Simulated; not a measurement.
# KNbO3 (P4mm): equation of state

Aim: energy against volume of KNbO3 in PBE, for its equilibrium volume and stiffness.

Program: an electronic-structure code. These are calculated values, not measurements. Logs are shortened: lines on timing, memory, paths and dates and some standing lists are left out, and cuts for length are marked.

### Step 1. The crystal as given

It takes space group P4mm (No. 99, tetragonal). Conventional cell: a = 3.996 Å, b = 3.996 Å, c = 4.063 Å, α = 90.00°, β = 90.00°, γ = 90.00°. Nb (site symmetry 4mm) is surrounded by 5 O at 1.85 to 2.00 Å. K (site symmetry 4mm) is surrounded by 12 O at 2.79 to 2.91 Å. O (site symmetry 2mm) is surrounded by 2 Nb at 2.00 Å. O (site symmetry 4mm) has 1 Nb at 1.85 Å as nearest neighbours.

Measurements of this composition are mostly on another form, of space group No. 38.

### Step 2. Single point, PBE, 12.20 Å³/atom (volume scaled by 0.94)

Input file input.yaml:

```yaml
crystal:
  lattice:
    - [3.9144260904, 0.0, 0.0]
    - [0.0, 3.9144260904, 0.0]
    - [0.0, 0.0, 3.9800583597]
  atoms:
    - { symbol: Nb, position: [0.5, 0.5, 0.5] }
    - { symbol: K, position: [0.0, 0.0, 0.018] }
    - { symbol: O, position: [0.0, 0.5, 0.54] }
    - { symbol: O, position: [0.5, 0.0, 0.54] }
    - { symbol: O, position: [0.5, 0.5, 0.044] }
hamiltonian:
  xc: pbe
  pseudopotentials: { kind: paw }
kpoints:
  mp_grid: { grid: [7, 7, 7] }
scf:
  occupations: { method: fermi_dirac, width: 0.05 }
output:
  forces: true
  stress: true
  eigenvalues: true
```

Potentials or basis: built-in PAW.

Launch:

```bash
$ dft run input.yaml --threads 2 --pin off --max-ram 5120MiB --backend cpu --events-out ev --progress --plain --runs-dir out
```

Log:

```text
Warning: RAYON_NUM_THREADS=2 ignored (pool sized by the plan → 2); use --threads N
Engine: dft, aarch64-unknown-linux-gnu
Pseudopotentials: kind: paw
Pseudopotential: Nb, paw, valence charge 13, recommended cutoff 420 eV (normal), Nb.paw
Pseudopotential: K, paw, valence charge 9, recommended cutoff 420 eV (normal), K.paw
Pseudopotential: O, paw, valence charge 6, recommended cutoff 420 eV (normal), O.paw
Functional definition: PBE
  parameter kappa = 0.804
  parameter beta = 0.06672455060314922
  exchange = pbe_x(kappa = kappa, mu = beta*pi^2/3)
  correlation = pbe_c(beta = beta)
Crystal: 5 atoms, lattice volume = 60.985 Å³
Basis set: ecut = 420 eV, 1213 PW (Γ), exchange–correlation on 54×54×54 points (8 copies of the dense FFT grid, shifted against one another)
Bands: 25, of which v1, the nominal top of the filled ones, is band 20 counted from 1 (19 counted from 0)
Symmetry: 8 space group operations
Space group: P4mm (ITA 99), of the structure as read, at distance tolerance 3.9e-5 Å
k-points: 40 of 343 (time reversal used)
Non-local potential: Nb, projectors of the file, l = 0: 3, l = 1: 2, l = 2: 2, l = 3: 1
Non-local potential: K, projectors of the file, l = 0: 3, l = 1: 2, l = 2: 2
Non-local potential: O, projectors of the file, l = 0: 2, l = 1: 2, l = 2: 1
PAW form: soft (Blöchl's): semilocal exchange-correlation on the pseudo side does not see the compensation charge
PAW one-centre angular grid: Nb, 590 points (default); XC on 64 Gauss nodes
PAW one-centre angular grid: K, 110 points (default); XC on 64 Gauss nodes
PAW one-centre angular grid: O, 110 points (default); XC on 64 Gauss nodes
Initial density: superposition of atomic densities (neutral atoms: chi_scale 0, normalization atom), corrected by the library's trained network
Initial wavefunctions: pseudopotential atomic-orbital guess
Functional: x = pbe(κ = 0.804, μ = 0.2195149727645171), c = pbe(β = 0.06672455060314922)
SCF iter   1: F=—  HF=-7797.327313 eV  |F-HF|=—  |Δ(HF+E_count)|=         —  Δρ=1.90e-3  dr2=1.90e-3  ethr=1.77e-3  ⟨swp⟩=6.0  Hψ=4952  notcnv=0
preconditioner: auto → Resta (q_TF=auto, 2.543 Å⁻¹)  ε∞=5.1  [insulator: Δε(μ)=1.787 eV  Ē_g=12.921 eV  σ=0.050 eV  W_gap=1.00  n_scr=18 (ndim 8)  ℏωp=26.0 eV  f_vac=0.013  D(μ)=0.00/eV (n_scr^D=0)  ε∞_Penn≈5.1]
SCF iter   2: F=—  HF=-7797.327428 eV  |F-HF|=—  |Δ(HF+E_count)|=   1.15e-4  Δρ=9.29e-4  dr2=2.84e-4  ethr=4.75e-6  ⟨swp⟩=2.0  Hψ=1688  notcnv=0
SCF iter   3: F=—  HF=-7797.327506 eV  |F-HF|=—  |Δ(HF+E_count)|=   7.81e-5  Δρ=4.50e-4  dr2=5.48e-5  ethr=7.09e-7  ⟨swp⟩=2.0  Hψ=1420  notcnv=0
SCF iter   4: F=—  HF=-7797.327876 eV  |F-HF|=—  |Δ(HF+E_count)|=   3.71e-4  Δρ=1.22e-4  dr2=5.45e-6  ethr=1.37e-7  ⟨swp⟩=2.0  Hψ=1652  notcnv=0
SCF iter   5: F=—  HF=-7797.327881 eV  |F-HF|=—  |Δ(HF+E_count)|=   4.75e-6  Δρ=3.34e-5  dr2=5.33e-7  ethr=1.36e-8  ⟨swp⟩=2.1  Hψ=1640  notcnv=0
SCF iter   6: F=-7797.327881 eV  HF=-7797.327881 eV  |F-HF|=1.42e-8  |Δ(HF+E_count)|=   1.56e-9  Δρ=1.04e-5  dr2=5.72e-8  ethr=2.50e-10  ⟨swp⟩=8.3  Hψ=4629  notcnv=0
SCF 1 converged in 6 iterations: F = -7797.327881 eV  dr2 = 5.72e-8
SCF converged after 6 iterations
Free energy (F): -7797.327881 eV
Harris-Foulkes:  -7797.327881 eV  (|F-HF|=1.42e-8)
Internal energy: -7797.327881 eV  (E = F + TS)
E sigma→0 (E₀):  -7797.327881 eV
Fermi energy:    10.037749 eV
--- Per-component energies (eV) ---
  E_band       = -194.088716
  E_kinetic    = 1184.046475
  E_local      = -2327.841516  (includes V_loc(G=0)·N_el)
  E_nonlocal   = 271.203282
  E_hartree    = 793.269612
  E_xc         = -536.104851
  E_vxc        = -665.596055  (∫ρ·V_xc dr)
  E_paw        = -4328.520810  (= ΣΔE_a)
  E_vpaw       = -242.445274  (= ΣTr[D̂ρ^β])
  E_aug_tail   = 0.007289  (compensation charges beyond the density's cutoff)
  E_ewald      = -2853.387362
  E_smearing   = -0.000000  (= −TS)
  E_closure    = -0.000000  (closes the sum)
  Σ components = -7797.327881   (vs F -7797.327881, Δ=0.00e0)
--- Forces (eV/Å), atoms counted from 1 ---
  atom   1  Nb    -0.00000000     0.00000000     0.80800187
  atom   2  K     -0.00000000     0.00000000     0.00052426
  atom   3  O      0.00000000     0.00000000     0.13723695
  atom   4  O      0.00000000     0.00000000     0.13723695
  atom   5  O     -0.00000000     0.00000000    -1.08298988
  max |Σ_I F_I| component: 1.01e-5 eV/Å
--- Stress (GPa, compression-positive) ---
       15.354025       0.000000      -0.000000
        0.000000      15.354025       0.000000
       -0.000000       0.000000      18.569906
  P = ⅓ Tr σ = 16.4260 GPa (164.260 kbar)
--- Band table (eV; the first three rows and the last of 40) ---
  k-point 0: bands = ["-45.3997", "-21.7058", "-21.5472", "-21.5472", "-18.2209", "-8.1998", "-7.7731", "-7.7667", "-1.7783", "-1.7733", "-1.7733", "6.9123", "6.9221", "6.9221", "7.4599", "7.4599", "7.8913", "8.1175", "8.2992", "8.2992", "10.8926", "11.5999", "11.5999", "15.2965", "15.4184"]
  k-point 1: bands = ["-45.3993", "-21.7352", "-21.5462", "-21.5462", "-18.2141", "-8.1590", "-7.7623", "-7.6476", "-1.7670", "-1.7670", "-1.7432", "6.3439", "6.7495", "6.7495", "7.3402", "7.3402", "7.7531", "7.7981", "8.3311", "8.3311", "10.9157", "12.0242", "12.0242", "15.3019", "16.1235"]
  k-point 2: bands = ["-45.3983", "-21.8001", "-21.5438", "-21.5438", "-18.1992", "-8.1600", "-7.7522", "-7.2392", "-1.7528", "-1.7528", "-1.6635", "5.0070", "6.3779", "6.3779", "7.1861", "7.1861", "7.3047", "7.6008", "8.3543", "8.3543", "10.9688", "12.9455", "12.9455", "15.3119", "17.0923"]
  k-point 39: bands = ["-45.3918", "-21.8319", "-21.7049", "-21.7047", "-18.1562", "-6.8411", "-6.6905", "-6.6699", "-2.0509", "-2.0389", "-1.9859", "3.7977", "3.8506", "4.7619", "5.0651", "5.1435", "5.1462", "8.8386", "8.8676", "9.0753", "14.7083", "14.7455", "14.7667", "18.0709", "18.3717"]
```

Wall time 3 s (2 threads of Arm Neoverse V1, shared host); peak memory 0.36 GiB.

Results:

* Free energy: -7797.3279 eV
* Pressure: 16.4 GPa
* Largest force: 1.083 eV/Å
* Band gap on the k mesh: 1.82 eV, indirect (least direct gap 2.58 eV)

Caveat: odd divisions of the mesh miss points on the zone boundary, where band edges often lie, so the gap on the mesh can be too wide; the pressure holds a Pulay correction of +0.6 GPa for the finite cutoff; forces of over 1 eV/Å show positions far from the minimum, so gaps and moduli don't describe the material at rest.

### Step 3. Single point, PBE, 12.46 Å³/atom (volume scaled by 0.96)

Edit input.yaml of step 2 so:

```diff
@@ -2,5 +2,5 @@
   lattice:
-    - [3.9144260904, 0.0, 0.0]
-    - [0.0, 3.9144260904, 0.0]
-    - [0.0, 0.0, 3.9800583597]
+    - [3.9419933796, 0.0, 0.0]
+    - [0.0, 3.9419933796, 0.0]
+    - [0.0, 0.0, 4.0080878632]
   atoms:
```

Potentials or basis: built-in PAW.

Launch:

```bash
$ dft run input.yaml --threads 2 --pin off --max-ram 5120MiB --backend cpu --events-out ev --progress --plain --runs-dir out
```

Wall time 3.2 s (2 threads of Arm Neoverse V1, shared host); peak memory 0.37 GiB.

Results (log left out):

```yaml
Free_energy: -7797.4408 eV
Pressure: 11.6 GPa
Largest_force: 0.739 eV/Å
Band_gap_on_the_k_mesh: 1.77 eV, indirect (least direct gap 2.54 eV)
```

Caveat: odd divisions of the mesh miss points on the zone boundary, where band edges often lie, so the gap on the mesh can be too wide; the pressure holds a Pulay correction of +0.6 GPa for the finite cutoff.

### Step 4. Single point, PBE, 12.72 Å³/atom (volume scaled by 0.98)

Edit input.yaml of step 3 so:

```diff
@@ -2,5 +2,5 @@
   lattice:
-    - [3.9419933796, 0.0, 0.0]
-    - [0.0, 3.9419933796, 0.0]
-    - [0.0, 0.0, 4.0080878632]
+    - [3.9691804, 0.0, 0.0]
+    - [0.0, 3.9691804, 0.0]
+    - [0.0, 0.0, 4.035730722]
   atoms:
```

Launch:

```bash
$ dft run input.yaml --threads 2 --pin off --max-ram 5120MiB --backend cpu --events-out ev --progress --plain --runs-dir out
```

It took 3.3 s on 2 threads of Arm Neoverse V1, shared host; peak memory 0.37 GiB.

Results (log left out):

- Free energy: -7797.5166 eV
- Pressure: 7.2 GPa
- Largest force: 0.418 eV/Å
- Band gap on the k mesh: 1.73 eV, indirect (least direct gap 2.49 eV)

Caveat: odd divisions of the mesh miss points on the zone boundary, where band edges often lie, so the gap on the mesh can be too wide; the pressure holds a Pulay correction of +0.5 GPa for the finite cutoff.

### Step 5. Single point, PBE, 12.98 Å³/atom

Edit input.yaml of step 4 so:

```diff
@@ -2,5 +2,5 @@
   lattice:
-    - [3.9691804, 0.0, 0.0]
-    - [0.0, 3.9691804, 0.0]
-    - [0.0, 0.0, 4.035730722]
+    - [3.996, 0.0, 0.0]
+    - [0.0, 3.996, 0.0]
+    - [0.0, 0.0, 4.063]
   atoms:
```

Potentials or basis: built-in PAW.

Launch:

```bash
$ dft run input.yaml --threads 2 --pin off --max-ram 5120MiB --backend cpu --events-out ev --progress --plain --runs-dir out
```

Log:

```text
Warning: RAYON_NUM_THREADS=2 ignored (pool sized by the plan → 2); use --threads N
Engine: dft, aarch64-unknown-linux-gnu
Pseudopotentials: kind: paw
Pseudopotential: Nb, paw, valence charge 13, recommended cutoff 420 eV (normal), Nb.paw
Pseudopotential: K, paw, valence charge 9, recommended cutoff 420 eV (normal), K.paw
Pseudopotential: O, paw, valence charge 6, recommended cutoff 420 eV (normal), O.paw
Functional definition: PBE
  parameter kappa = 0.804
  parameter beta = 0.06672455060314922
  exchange = pbe_x(kappa = kappa, mu = beta*pi^2/3)
  correlation = pbe_c(beta = beta)
Crystal: 5 atoms, lattice volume = 64.878 Å³
Basis set: ecut = 420 eV, 1277 PW (Γ), exchange–correlation on 54×54×60 points (8 copies of the dense FFT grid, shifted against one another)
Bands: 25, of which v1, the nominal top of the filled ones, is band 20 counted from 1 (19 counted from 0)
Symmetry: 8 space group operations
Space group: P4mm (ITA 99), of the structure as read, at distance tolerance 4.0e-5 Å
k-points: 40 of 343 (time reversal used)
Non-local potential: Nb, projectors of the file, l = 0: 3, l = 1: 2, l = 2: 2, l = 3: 1
Non-local potential: K, projectors of the file, l = 0: 3, l = 1: 2, l = 2: 2
Non-local potential: O, projectors of the file, l = 0: 2, l = 1: 2, l = 2: 1
PAW form: soft (Blöchl's): semilocal exchange-correlation on the pseudo side does not see the compensation charge
PAW one-centre angular grid: Nb, 590 points (default); XC on 64 Gauss nodes
PAW one-centre angular grid: K, 110 points (default); XC on 64 Gauss nodes
PAW one-centre angular grid: O, 110 points (default); XC on 64 Gauss nodes
Initial density: superposition of atomic densities (neutral atoms: chi_scale 0, normalization atom), corrected by the library's trained network
Initial wavefunctions: pseudopotential atomic-orbital guess
Functional: x = pbe(κ = 0.804, μ = 0.2195149727645171), c = pbe(β = 0.06672455060314922)
SCF iter   1: F=—  HF=-7797.558123 eV  |F-HF|=—  |Δ(HF+E_count)|=         —  Δρ=1.60e-3  dr2=1.13e-3  ethr=1.77e-3  ⟨swp⟩=6.2  Hψ=4904  notcnv=0
preconditioner: auto → Resta (q_TF=auto, 2.517 Å⁻¹)  ε∞=5.1  [insulator: Δε(μ)=1.660 eV  Ē_g=12.399 eV  σ=0.050 eV  W_gap=1.00  n_scr=18 (ndim 8)  ℏωp=25.3 eV  f_vac=0.016  D(μ)=0.00/eV (n_scr^D=0)  ε∞_Penn≈5.1]
SCF iter   2: F=—  HF=-7797.558524 eV  |F-HF|=—  |Δ(HF+E_count)|=   4.01e-4  Δρ=8.10e-4  dr2=2.42e-4  ethr=2.82e-6  ⟨swp⟩=2.0  Hψ=1745  notcnv=0
SCF iter   3: F=—  HF=-7797.558597 eV  |F-HF|=—  |Δ(HF+E_count)|=   7.32e-5  Δρ=4.05e-4  dr2=3.90e-5  ethr=6.05e-7  ⟨swp⟩=2.0  Hψ=1342  notcnv=0
SCF iter   4: F=—  HF=-7797.559089 eV  |F-HF|=—  |Δ(HF+E_count)|=   4.92e-4  Δρ=1.17e-4  dr2=4.54e-6  ethr=9.75e-8  ⟨swp⟩=2.0  Hψ=1645  notcnv=0
SCF iter   5: F=—  HF=-7797.559094 eV  |F-HF|=—  |Δ(HF+E_count)|=   5.16e-6  Δρ=3.64e-5  dr2=5.83e-7  ethr=1.14e-8  ⟨swp⟩=2.2  Hψ=1579  notcnv=0
SCF iter   6: F=-7797.559094 eV  HF=-7797.559094 eV  |F-HF|=1.22e-8  |Δ(HF+E_count)|=   1.31e-7  Δρ=9.01e-6  dr2=4.79e-8  ethr=2.50e-10  ⟨swp⟩=8.0  Hψ=4638  notcnv=0
SCF 1 converged in 6 iterations: F = -7797.559094 eV  dr2 = 4.79e-8
SCF converged after 6 iterations
Free energy (F): -7797.559094 eV
Harris-Foulkes:  -7797.559094 eV  (|F-HF|=1.22e-8)
Internal energy: -7797.559094 eV  (E = F + TS)
E sigma→0 (E₀):  -7797.559094 eV
Fermi energy:    9.124522 eV
--- Per-component energies (eV) ---
  E_band       = -227.754147
  E_kinetic    = 1175.747789
  E_local      = -2404.298213  (includes V_loc(G=0)·N_el)
  E_nonlocal   = 270.594227
  E_hartree    = 817.001472
  E_xc         = -533.944551
  E_vxc        = -662.662656  (∫ρ·V_xc dr)
  E_paw        = -4327.528494  (= ΣΔE_a)
  E_vpaw       = -241.144765  (= ΣTr[D̂ρ^β])
  E_aug_tail   = 0.007299  (compensation charges beyond the density's cutoff)
  E_ewald      = -2795.138623
  E_smearing   = -0.000000  (= −TS)
  E_closure    = -0.000000  (closes the sum)
  Σ components = -7797.559094   (vs F -7797.559094, Δ=0.00e0)
--- Forces (eV/Å), atoms counted from 1 ---
  atom   1  Nb    -0.00000000     0.00000000     0.16622206
  atom   2  K     -0.00000000     0.00000000    -0.02374320
  atom   3  O      0.00000000     0.00000000    -0.01189937
  atom   4  O      0.00000000     0.00000000    -0.01189937
  atom   5  O     -0.00000000     0.00000000    -0.11864727
  max |Σ_I F_I| component: 3.29e-5 eV/Å
--- Stress (GPa, compression-positive) ---
        2.408162       0.000000      -0.000000
        0.000000       2.408162       0.000000
       -0.000000       0.000000       5.101483
  P = ⅓ Tr σ = 3.3059 GPa (33.059 kbar)
--- Band table (eV; the first three rows and the last of 40) ---
  k-point 0: bands = ["-46.5406", "-22.7444", "-22.6119", "-22.6119", "-19.1243", "-8.8821", "-8.4485", "-8.4107", "-2.6644", "-2.6625", "-2.6625", "6.0184", "6.0358", "6.0358", "6.7070", "6.7070", "7.1464", "7.2547", "7.4734", "7.4734", "9.9127", "10.5672", "10.5672", "13.7890", "13.9225"]
  k-point 1: bands = ["-46.5403", "-22.7661", "-22.6111", "-22.6111", "-19.1198", "-8.8336", "-8.4071", "-8.3563", "-2.6571", "-2.6571", "-2.6377", "5.4736", "5.9193", "5.9193", "6.5643", "6.5643", "6.9399", "7.0654", "7.4902", "7.4902", "9.9320", "10.9567", "10.9567", "13.7940", "14.5935"]
  k-point 2: bands = ["-46.5396", "-22.8144", "-22.6094", "-22.6094", "-19.1096", "-8.8086", "-8.3988", "-8.0403", "-2.6451", "-2.6451", "-2.5772", "4.2468", "5.6346", "5.6346", "6.3810", "6.3810", "6.5374", "6.8912", "7.4947", "7.4947", "9.9761", "11.7925", "11.7925", "13.8036", "15.5660"]
  k-point 39: bands = ["-46.5351", "-22.8394", "-22.7303", "-22.7301", "-19.0767", "-7.7198", "-7.5512", "-7.5297", "-2.8787", "-2.8678", "-2.8261", "3.1977", "3.2337", "3.9673", "4.4150", "4.4847", "4.4868", "8.0039", "8.0314", "8.2325", "13.3775", "13.4117", "13.4375", "16.9618", "17.3270"]
```

It took 3.3 s on 2 threads of Arm Neoverse V1, shared host; peak memory 0.37 GiB.

Results:

* Free energy: -7797.5591 eV
* Pressure: 3.3 GPa
* Largest force: 0.166 eV/Å
* Band gap on the k mesh: 1.68 eV, indirect (least direct gap 2.44 eV)

Caveat: odd divisions of the mesh miss points on the zone boundary, where band edges often lie, so the gap on the mesh can be too wide; the pressure holds a Pulay correction of +0.5 GPa for the finite cutoff.

### Step 6. Single point, PBE, 13.24 Å³/atom (volume scaled by 1.02)

Edit input.yaml of step 5 so:

```diff
@@ -2,5 +2,5 @@
   lattice:
-    - [3.996, 0.0, 0.0]
-    - [0.0, 3.996, 0.0]
-    - [0.0, 0.0, 4.063]
+    - [4.0224643474, 0.0, 0.0]
+    - [0.0, 4.0224643474, 0.0]
+    - [0.0, 0.0, 4.0899080689]
   atoms:
```

Potentials or basis: built-in PAW.

Launch:

```bash
$ dft run input.yaml --threads 2 --pin off --max-ram 5120MiB --backend cpu --events-out ev --progress --plain --runs-dir out
```

It took 3.4 s on 2 threads of Arm Neoverse V1, shared host; peak memory 0.37 GiB.

It converged, with:

- Free energy: -7797.5713 eV
- Pressure: -0.2 GPa
- Largest force: 0.161 eV/Å
- Band gap on the k mesh: 1.64 eV, indirect (least direct gap 2.39 eV)

Caveat: odd divisions of the mesh miss points on the zone boundary, where band edges often lie, so the gap on the mesh can be too wide; the pressure holds a Pulay correction of +0.5 GPa for the finite cutoff.

### Step 7. Single point, PBE, 13.49 Å³/atom (volume scaled by 1.04)

Edit input.yaml of step 6 so:

```diff
@@ -2,5 +2,5 @@
   lattice:
-    - [4.0224643474, 0.0, 0.0]
-    - [0.0, 4.0224643474, 0.0]
-    - [0.0, 0.0, 4.0899080689]
+    - [4.0485849777, 0.0, 0.0]
+    - [0.0, 4.0485849777, 0.0]
+    - [0.0, 0.0, 4.1164666577]
   atoms:
```

Launch:

```bash
$ dft run input.yaml --threads 2 --pin off --max-ram 5120MiB --backend cpu --events-out ev --progress --plain --runs-dir out
```

It took 3.5 s on 2 threads of Arm Neoverse V1, shared host; peak memory 0.38 GiB.

It converged, with:

| Item | Value |
| --- | --- |
| Free energy | -7797.5567 eV |
| Pressure | -3.4 GPa |
| Largest force | 0.422 eV/Å |
| Band gap on the k mesh | 1.59 eV, indirect (least direct gap 2.33 eV) |

Caveat: odd divisions of the mesh miss points on the zone boundary, where band edges often lie, so the gap on the mesh can be too wide; the pressure holds a Pulay correction of +0.5 GPa for the finite cutoff.

### Step 8. Single point, PBE, 13.75 Å³/atom (volume scaled by 1.06)

Edit input.yaml of step 7 so:

```diff
@@ -2,5 +2,5 @@
   lattice:
-    - [4.0485849777, 0.0, 0.0]
-    - [0.0, 4.0485849777, 0.0]
-    - [0.0, 0.0, 4.1164666577]
+    - [4.0743728384, 0.0, 0.0]
+    - [0.0, 4.0743728384, 0.0]
+    - [0.0, 0.0, 4.1426868975]
   atoms:
```

Launch:

```bash
$ dft run input.yaml --threads 2 --pin off --max-ram 5120MiB --backend cpu --events-out ev --progress --plain --runs-dir out
```

It took 3.6 s on 2 threads of Arm Neoverse V1, shared host; peak memory 0.38 GiB.

It converged, with:

```yaml
Free_energy: -7797.5176 eV
Pressure: -6.2 GPa
Largest_force: 0.667 eV/Å
Band_gap_on_the_k_mesh: 1.55 eV, indirect (least direct gap 2.28 eV)
```

Caveat: odd divisions of the mesh miss points on the zone boundary, where band edges often lie, so the gap on the mesh can be too wide; the pressure holds a Pulay correction of +0.5 GPa for the finite cutoff.

### Step 9. Equation of state, PBE

Potentials or basis: built-in PAW.

This step only gathers the single runs of the series.

What came out:

```yaml
Equilibrium_volume: 13.22 Å³/atom
Bulk_modulus_at_fixed_shape_and_positions: 171 GPa
Pressure_derivative_of_the_bulk_modulus: 4.3
```

Energy against volume, from the lowest point:
| volume (Å³/atom) | energy (meV/atom) |
| --- | --- |
| 12.197 | 48.68 |
| 12.457 | 26.10 |
| 12.716 | 10.93 |
| 12.976 | 2.44 |
| 13.235 | 0.00 |
| 13.495 | 2.92 |
| 13.754 | 10.75 |

Caveat: the cell was scaled at fixed shape and fractional positions, which overstates the stiffness of a crystal with free parameters, most of all of layers and chains.
